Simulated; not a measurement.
Runs of the program on CoS. The structure is tetragonal, space group P4/nmm (No. 129). The conventional cell has a = 3.623 Å, b = 3.623 Å, c = 5.013 Å, α = 90.00°, β = 90.00°, γ = 90.00°. Co (site symmetry -4m2) is surrounded by 4 S at 2.16 Å. Around S (site symmetry 4mm) lie 4 Co at 2.16 Å. Measurements of this composition are mostly on another form, of space group No. 194.

```csv
spin,k mesh,gap on the mesh (eV),pressure (GPa),moment (μB),largest force (eV/Å)
"non-collinear, random start",5 × 5 × 4,none,3.3,1.21,0.41
"collinear, antiferromagnetic start",7 × 7 × 6,none,3.1,0.95,0.41
"collinear, ferrimagnetic start",7 × 7 × 6,none,3.1,0.95,0.41
off,7 × 7 × 6,none,(a),-,0.40
"collinear, random start",7 × 7 × 6,none,3.1,0.95,0.41
```

Alike in all rows: task single point; level PBE; potentials or basis built-in PAW; cell as given; cutoff (eV) 420; smearing fermi-dirac 0.05 eV.

Q: Estimate the missing entries.

A: (a) 2.7.

Caveats: the starting moments weren't kept (some runs).

A gap of «none» marks a metal or a gap under the smearing width.

Timing: 5 timed runs behind this (PBE single point; inputs of 4 atoms) took 5.1 to 32 s of wall time each (median 29 s), on 2 threads of Arm Neoverse N1. The hosts were shared with other jobs. The program was a development build.
